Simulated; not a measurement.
# MoPt: band structure with BLYP

Crystal: MoPt.

```xyz
2
Lattice="2.8215 0.0000 0.0000 -1.4107 2.4435 0.0000 0.0000 0.0000 4.5271" Properties=species:S:1:pos:R:3 pbc="T T T"
Pt    0.0000    1.6290    2.2635
Mo    1.4107    0.8145    0.0000
```

The cell comes from a database or a generator and needn't be the stable form of this composition.

```yaml
Program: an electronic-structure code
Task: band structure
Functional: BLYP
Potentials_or_basis: built-in PAW
Cutoff: "420 eV (not typed: the program's choice for these potentials)"
k_mesh: 11 × 11 × 6
Occupations: fermi-dirac, width 0.05 eV
Spin: no spin polarisation
Path: "[[\"G\", \"M\", \"K\", \"G\", \"A\", \"L\", \"H\", \"A\"], [\"L\", \"M\"], [\"K\", \"H\"]]"
Points_for_each_segment_of_the_path: 14
```

```yaml
Pressure: 10.5 GPa
Band_gap_on_the_k_mesh: none (metal or under the smearing width)
```

Stress tensor (GPa, compression positive):
```
10.02  0.00  0.00
 0.00 10.02  0.00
 0.00  0.00 11.37
```

Levels at the corners of the path, in eV from the Fermi level:
```tsv
point	band 14	band 15	band 16	band 17	band 18	band 19
Γ	-2.39	-2.39	-0.74	-0.74	0.56	2.03
M	-2.07	-1.43	-0.45	2.26	2.82	3.71
K	-1.91	-0.69	0.52	1.33	1.37	4.13
Γ	-2.39	-2.39	-0.74	-0.74	0.56	2.03
A	-2.68	-2.68	-2.01	0.02	0.02	1.94
L	-0.70	-0.52	0.59	1.10	1.93	3.69
H	-1.56	-1.15	-0.58	0.17	2.09	6.47
A	-2.68	-2.68	-2.01	0.02	0.02	1.94
L	-0.70	-0.52	0.59	1.10	1.93	3.69
M	-2.07	-1.43	-0.45	2.26	2.82	3.71
K	-1.91	-0.69	0.52	1.33	1.37	4.13
H	-1.56	-1.15	-0.58	0.17	2.09	6.47
```

Run time: 7 s on 2 threads of Intel(R) Xeon(R) Processor @ 2.50GHz (Skylake/Cascade Lake) (shared host), peak memory 0.37 GiB.

Caveat: spin-orbit coupling is left out, which moves the levels of the heavy elements; the PAW data sets come from PBE, with cores solved anew for the run's functional, which leaves a small shift of forces and pressure.
